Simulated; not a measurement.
# HfS2: a closer look at a trial structure, part 3 of 3

The task, for HfS2: see whether it has a gap, which orbitals make up the states near it and how charge is shared, tighten the relaxation, test it by its phonons and locate the band edges and the effective masses.

DFT PBE, scalar-relativistic, plane waves, PAW. Earlier steps stand in the parts before.

### 5 Phonon dispersion

input.yaml

```yaml
crystal:
  lattice:
    - [3.6515112258, 0.0, 0.0]
    - [-1.8257556129, 3.1623014837, 0.0]
    - [0.0, 0.0, 30.4048264]
  atoms:
    - { symbol: Hf, position: [0.0, 0.0, 0.2960056368] }
    - { symbol: S, position: [0.6666666667, 0.3333333333, 0.2484307247] }
    - { symbol: S, position: [0.3333333333, 0.6666666667, 0.3435805489] }
  periodic: [true, true, false]
basis:
  ecutwfc: 420
kpoints:
  mp_grid: { grid: [12, 12, 1] }
hamiltonian:
  xc: pbe
scf:
  occupations: { method: fixed }
output:
  eigenvalues: true
phonons:
  method: dfpt
  eigenvectors: true
  qmesh: [3, 3, 1]
  temperatures: { t_max: 1000, t_step: 100 }
  qpath:
    path:
      - [[0.0, 0.0, 0.0], [0.5, 0.0, 0.0], [0.33333333, 0.33333333, 0.0], [0.0, 0.0, 0.0], [0.0, 0.0, 0.5], [0.5, 0.0, 0.5], [0.33333333, 0.33333333, 0.5], [0.0, 0.0, 0.5]]
      - [[0.5, 0.0, 0.5], [0.5, 0.0, 0.0]]
      - [[0.33333333, 0.33333333, 0.5], [0.33333333, 0.33333333, 0.0]]
    npoints: 8
```

Run with:

```bash
$ dft run input.yaml --threads 1 --pin off --max-ram 2048MiB --backend cpu --events-out ev --progress --plain --runs-dir out
```

Output:

```text
Warning: crystal.symmetry: narrowed to the stabiliser of the run's FFT grids — unitary ops 12 → 6. A phonons.method: dfpt run fills in the rows of the dynamical matrix that it does not solve by its symmetry operations, which is exact only for operations that map its FFT grids onto themselves: filled in by any other, the frequencies could depend on the order in which like atoms are typed, or, by more than the grids' own error, on where the crystal sits among the grids' points. Excluded: 6 operations. The run can therefore solve more perturbations, solve them on more k-points, or both, and cost more. For want of the inversions among the excluded, the run solves 1 more atom at a wavevector off the zone centre, unless another operation that is kept relates them there. What has been solved is averaged at the end over the group as it would stand without this narrowing, so modes that an excluded operation of that group ties stay degenerate at the zone centre, at a listed wavevector and on phonons.qmesh. The frequencies solved at two wavevectors that only an excluded operation relates can part slightly; on phonons.qmesh the dispersion is of the mean of their matrices. The dense grid has 25×25×216 points. For the translation: 6 operations, by (0, 0, 0.59201127) in fractions of the vectors along which the grid is laid, which is no whole number of grid spacings to 0.0001 of a spacing. Where that is a fraction whose denominator has no prime factor over 5 and divides a length that a grid can have (4096 at the most), another basis.ecutrho_ratio of 4 or more, another basis.ecutwfc, or accuracy: high, or medium where the input is at high, can give a grid that fits it (a half needs an even number of points, a quarter a multiple of four); the run can then solve fewer perturbations, or solve them on fewer k-points, but it stands on another grid, and a grid that fits is not thereby better converged. Where it is not, no grid fits. A small offset from such a fraction is changed by typing the atoms to more digits, or about another origin; another origin leaves a centring's translation as it is, and the part of a screw's or a glide's along its axis or plane. phonons.method: fd is no sure way round: it reduces its displacements by the same operations, its group is not narrowed and it draws no notice of that. dft run --dry-run shows the grid and draws this notice; the count of symmetry operations that it prints for the crystal is that of the run's own SCF. More: phonons.method in the input reference, under Limitations
Warning: RAYON_NUM_THREADS=1 ignored (pool sized by the plan → 1); use --threads N
Engine: dft, aarch64-unknown-linux-gnu
Pseudopotentials: kind: paw
Pseudopotential: Hf, paw, valence charge 26, recommended cutoff 420 eV (normal), Hf.paw
Pseudopotential: S, paw, valence charge 6, recommended cutoff 420 eV (normal), S.paw
Functional definition: PBE
  parameter kappa = 0.804
  parameter beta = 0.06672455060314922
  exchange = pbe_x(kappa = kappa, mu = beta*pi^2/3)
  correlation = pbe_c(beta = beta)
Crystal: 3 atoms, lattice volume = 351.090 Å³
Basis set: ecut = 420 eV, 6761 PW (Γ), exchange–correlation on 50×50×432 points (8 copies of the dense FFT grid, shifted against one another)
Bands: 23, of which v1, the nominal top of the filled ones, is band 19 counted from 1 (18 counted from 0)
Symmetry: 12 space group operations
k-points: 19 of 144 (irreducible under 6 space group operations, time reversal used)
Non-local potential: Hf, projectors of the file, l = 0: 3, l = 1: 2, l = 2: 2, l = 3: 3
Non-local potential: S, projectors of the file, l = 0: 2, l = 1: 2, l = 2: 2
PAW form: soft (Blöchl's): semilocal exchange-correlation on the pseudo side does not see the compensation charge
PAW one-centre angular grid: Hf, 590 points (default); XC on 64 Gauss nodes
PAW one-centre angular grid: S, 110 points (default); XC on 64 Gauss nodes
Initial density: superposition of atomic densities (neutral atoms: chi_scale 0, normalization atom), corrected by the library's trained network
Initial wavefunctions: pseudopotential atomic-orbital guess
Functional: x = pbe(κ = 0.804, μ = 0.2195149727645171), c = pbe(β = 0.06672455060314922)
SCF iter   1: F=—  HF=-17530.203600 eV  |F-HF|=—  |Δ(HF+E_count)|=         —  Δρ=7.17e-4  dr2=2.15e-3  ethr=1.77e-3  ⟨swp⟩=7.2  Hψ=2358  notcnv=0  defer=35
preconditioner: auto → Resta (q_TF=auto, 1.883 Å⁻¹)  ε∞=1.9  [insulator: Δε(μ)=1.289 eV  Ē_g=11.678 eV  n_scr=18 (ndim 8)  ℏωp=10.9 eV  f_vac=0.788  ε∞_Penn≈1.9  vacuum switching on, ρ_ref=9.9e-3 e/Å³]
SCF iter   2: F=—  HF=-17530.204873 eV  |F-HF|=—  |Δ(HF+E_count)|=   1.27e-3  Δρ=3.80e-4  dr2=3.83e-4  ethr=5.64e-6  ⟨swp⟩=4.1  Hψ=1533  notcnv=0  defer=37
SCF iter   3: F=—  HF=-17530.205422 eV  |F-HF|=—  |Δ(HF+E_count)|=   5.49e-4  Δρ=1.40e-4  dr2=1.65e-4  ethr=1.01e-6  ⟨swp⟩=3.1  Hψ=892  notcnv=0  defer=37
SCF iter   4: F=—  HF=-17530.205546 eV  |F-HF|=—  |Δ(HF+E_count)|=   1.24e-4  Δρ=4.85e-5  dr2=9.93e-6  ethr=4.34e-7  ⟨swp⟩=2.9  Hψ=676  notcnv=0  defer=37
SCF iter   5: F=—  HF=-17530.205563 eV  |F-HF|=—  |Δ(HF+E_count)|=   1.71e-5  Δρ=1.83e-5  dr2=1.31e-6  ethr=2.61e-8  ⟨swp⟩=3.3  Hψ=1074  notcnv=0  defer=37
SCF iter   6: F=—  HF=-17530.205648 eV  |F-HF|=—  |Δ(HF+E_count)|=   8.51e-5  Δρ=7.63e-6  dr2=1.67e-7  ethr=3.46e-9  ⟨swp⟩=2.8  Hψ=995  notcnv=0  defer=37
SCF iter   7: F=—  HF=-17530.205648 eV  |F-HF|=—  |Δ(HF+E_count)|=   2.14e-7  Δρ=1.46e-6  dr2=5.95e-9  ethr=4.40e-10  ⟨swp⟩=2.7  Hψ=838  notcnv=0  defer=37
SCF iter   8: F=—  HF=-17530.205648 eV  |F-HF|=—  |Δ(HF+E_count)|=   3.05e-8  Δρ=2.32e-7  dr2=3.65e-10  ethr=1.57e-11  ⟨swp⟩=3.7  Hψ=1116  notcnv=0  defer=38
SCF iter   9: F=-17530.205648 eV  HF=-17530.205648 eV  |F-HF|=1.46e-11  |Δ(HF+E_count)|=   1.84e-9  Δρ=5.52e-8  dr2=6.31e-12  ethr=1.00e-12  ⟨swp⟩=19.5  Hψ=4654  notcnv=0
SCF 1 converged in 9 iterations: F = -17530.205648 eV  dr2 = 6.31e-12
NSCF: frozen V_eff on 19 k-points
NSCF: frozen V_eff on 43 k-points
DFPT response loops at q = (0, 0, 0) (fractional): preconditioner auto → none (the input reference at scf.mixing.eps_inf says where Resta's filter doesn't serve); β = 0.50; Broyden in place of MSR1
NSCF: frozen V_eff on 156 k-points
DFPT response loops at q = (0, 0.3333333333333333, 0) (fractional): mixed as the last ones told, above
phonons.qmesh, q = [0.0000, 0.3333, 0.0000]: its response loops start from zero, take more passes and end by a threshold: the memory limit or budget leaves too little room for the subspace of the ground state's own states beside the solves, or none could be made (phonons.method)
```

Wall time 18 min (1 thread of Arm Neoverse N1, shared host).

Time ran out before the run ended; nothing from it is used below.

### 6 Phonons at the zone centre

Changes to input.yaml since step 5:

```diff
@@ -23,9 +23 @@
   eigenvectors: true
-  qmesh: [3, 3, 1]
-  temperatures: { t_max: 1000, t_step: 100 }
-  qpath:
-    path:
-      - [[0.0, 0.0, 0.0], [0.5, 0.0, 0.0], [0.33333333, 0.33333333, 0.0], [0.0, 0.0, 0.0], [0.0, 0.0, 0.5], [0.5, 0.0, 0.5], [0.33333333, 0.33333333, 0.5], [0.0, 0.0, 0.5]]
-      - [[0.5, 0.0, 0.5], [0.5, 0.0, 0.0]]
-      - [[0.33333333, 0.33333333, 0.5], [0.33333333, 0.33333333, 0.0]]
-    npoints: 8
```

Run with:

```bash
$ dft run input.yaml --threads 1 --pin off --max-ram 2048MiB --backend cpu --events-out ev --progress --plain --runs-dir out
```

Output:

```text
Warning: crystal.symmetry: narrowed to the stabiliser of the run's FFT grids — unitary ops 12 → 6. A phonons.method: dfpt run fills in the rows of the dynamical matrix that it does not solve by its symmetry operations, which is exact only for operations that map its FFT grids onto themselves: filled in by any other, the frequencies could depend on the order in which like atoms are typed, or, by more than the grids' own error, on where the crystal sits among the grids' points. Excluded: 6 operations. The run can therefore solve more perturbations, solve them on more k-points, or both, and cost more. What has been solved is averaged at the end over the group as it would stand without this narrowing, so modes that an excluded operation of that group ties stay degenerate at the zone centre, at a listed wavevector and on phonons.qmesh. The frequencies solved at two wavevectors that only an excluded operation relates can part slightly; on phonons.qmesh the dispersion is of the mean of their matrices. The dense grid has 25×25×216 points. For the translation: 6 operations, by (0, 0, 0.59201127) in fractions of the vectors along which the grid is laid, which is no whole number of grid spacings to 0.0001 of a spacing. Where that is a fraction whose denominator has no prime factor over 5 and divides a length that a grid can have (4096 at the most), another basis.ecutrho_ratio of 4 or more, another basis.ecutwfc, or accuracy: high, or medium where the input is at high, can give a grid that fits it (a half needs an even number of points, a quarter a multiple of four); the run can then solve fewer perturbations, or solve them on fewer k-points, but it stands on another grid, and a grid that fits is not thereby better converged. Where it is not, no grid fits. A small offset from such a fraction is changed by typing the atoms to more digits, or about another origin; another origin leaves a centring's translation as it is, and the part of a screw's or a glide's along its axis or plane. phonons.method: fd is no sure way round: it reduces its displacements by the same operations, its group is not narrowed and it draws no notice of that. dft run --dry-run shows the grid and draws this notice; the count of symmetry operations that it prints for the crystal is that of the run's own SCF. More: phonons.method in the input reference, under Limitations
Warning: RAYON_NUM_THREADS=1 ignored (pool sized by the plan → 1); use --threads N
[... 9 set-up lines as earlier in the session ...]
Crystal: 3 atoms, lattice volume = 351.090 Å³
Basis set: ecut = 420 eV, 6761 PW (Γ), exchange–correlation on 50×50×432 points (8 copies of the dense FFT grid, shifted against one another)
Bands: 23, of which v1, the nominal top of the filled ones, is band 19 counted from 1 (18 counted from 0)
[... 1 set-up line as earlier in the session ...]
k-points: 43 of 144 (irreducible under 2 space group operations, time reversal used)
[... 8 set-up lines as earlier in the session ...]
SCF iter   1: F=—  HF=-17530.203493 eV  |F-HF|=—  |Δ(HF+E_count)|=         —  Δρ=7.15e-4  dr2=2.15e-3  ethr=1.77e-3  ⟨swp⟩=7.3  Hψ=5380  notcnv=0  defer=79
preconditioner: auto → Resta (q_TF=auto, 1.883 Å⁻¹)  ε∞=1.9  [insulator: Δε(μ)=1.289 eV  Ē_g=11.678 eV  n_scr=18 (ndim 8)  ℏωp=10.9 eV  f_vac=0.788  ε∞_Penn≈1.9  vacuum switching on, ρ_ref=9.9e-3 e/Å³]
SCF iter   2: F=—  HF=-17530.204878 eV  |F-HF|=—  |Δ(HF+E_count)|=   1.38e-3  Δρ=3.83e-4  dr2=3.96e-4  ethr=5.65e-6  ⟨swp⟩=4.0  Hψ=3499  notcnv=0  defer=85
SCF iter   3: F=—  HF=-17530.205402 eV  |F-HF|=—  |Δ(HF+E_count)|=   5.24e-4  Δρ=1.45e-4  dr2=1.59e-4  ethr=1.04e-6  ⟨swp⟩=2.9  Hψ=1966  notcnv=0  defer=85
SCF iter   4: F=—  HF=-17530.205546 eV  |F-HF|=—  |Δ(HF+E_count)|=   1.43e-4  Δρ=4.96e-5  dr2=1.09e-5  ethr=4.18e-7  ⟨swp⟩=3.0  Hψ=1564  notcnv=0  defer=86
SCF iter   5: F=—  HF=-17530.205562 eV  |F-HF|=—  |Δ(HF+E_count)|=   1.69e-5  Δρ=1.80e-5  dr2=1.31e-6  ethr=2.87e-8  ⟨swp⟩=3.1  Hψ=2382  notcnv=0  defer=85
SCF iter   6: F=—  HF=-17530.205648 eV  |F-HF|=—  |Δ(HF+E_count)|=   8.56e-5  Δρ=7.48e-6  dr2=1.56e-7  ethr=3.46e-9  ⟨swp⟩=3.0  Hψ=2283  notcnv=0  defer=84
SCF iter   7: F=—  HF=-17530.205648 eV  |F-HF|=—  |Δ(HF+E_count)|=   2.01e-7  Δρ=1.30e-6  dr2=4.95e-9  ethr=4.10e-10  ⟨swp⟩=2.9  Hψ=1965  notcnv=0  defer=84
SCF iter   8: F=—  HF=-17530.205648 eV  |F-HF|=—  |Δ(HF+E_count)|=   2.38e-8  Δρ=2.01e-7  dr2=2.04e-10  ethr=1.30e-11  ⟨swp⟩=3.6  Hψ=2369  notcnv=0  defer=84
SCF iter   9: F=-17530.205648 eV  HF=-17530.205648 eV  |F-HF|=7.28e-12  |Δ(HF+E_count)|=   1.94e-9  Δρ=3.33e-8  dr2=3.58e-12  ethr=1.00e-12  ⟨swp⟩=21.9  Hψ=9855  notcnv=0
SCF 1 converged in 9 iterations: F = -17530.205648 eV  dr2 = 3.58e-12
DFPT response loops at Γ: preconditioner auto → none (the input reference at scf.mixing.eps_inf says where Resta's filter doesn't serve); β = 0.50; Broyden in place of MSR1
```

It took 6 min on 1 thread of Arm Neoverse N1, shared host.

Time ran out before the run ended; nothing from it is used below.

### 7 Seeking the band edges over the whole zone

input.yaml

```yaml
crystal:
  lattice:
    - [3.6513042464, 0.0, 0.0]
    - [-1.8256521232, 3.1621222344, 0.0]
    - [0.0, 0.0, 30.4048264]
  atoms:
    - { symbol: Hf, position: [0.0, 0.0, 0.2960056368] }
    - { symbol: S, position: [0.6666666667, 0.3333333333, 0.2484010034] }
    - { symbol: S, position: [0.3333333333, 0.6666666667, 0.3436102702] }
basis:
  ecutwfc: 420
kpoints:
  mp_grid: { grid: [12, 12, 1] }
  band_path: { path: [VBM, CBM], npoints: 2 }
hamiltonian:
  xc: pbe
scf:
  occupations: { method: gaussian, width: 0.02 }
output:
  forces: false
  stress: false
  eigenvalues: true
checkpoint:
  read: start.run
  write: ck
  compress: false
  write_wavefunctions: false
  write_every: 100000
```

Run with:

```bash
$ dft run input.yaml --threads 1 --pin off --max-ram 2048MiB --backend cpu --events-out ev --progress --plain --runs-dir out
```

Output:

```text
Error: checkpoint.read: <dir> was produced by a different calculation or on another build or machine — 1 mismatch(es) this run refuses; fix the input where a key sets what differs; a run that converges its own density can drop the seed; a resumed run is run again into a new directory:
  1. which lattice vectors repeat differs (saved: a slab whose third vector does not repeat, current: a crystal): the saved density was converged under other Coulomb terms
```

Wall time 0.18 s (1 thread of Arm Neoverse N1, shared host); peak memory 0.13 GiB.

start.run is the saved state of the run that this one goes on from.

The program refused the input.

### 8 Summary of results

This closing draws on all 3 parts.

```
     quantity                          value
          gap  1.30 eV, indirect on the path
Bader charges            Hf +2.15, S -1.07 e
```

In words: It has a gap of 1.30 eV, with the valence top at Γ and the conduction bottom at M on the path. Of the projected weight, the top eV of the valence band is S 3p (93 %), and the lowest eV of the conduction band Hf 5d (77 %). Bader charges of up to 2.1 e point to polar bonding. Spin-orbit coupling is left out, which matters for the bands of Hf.
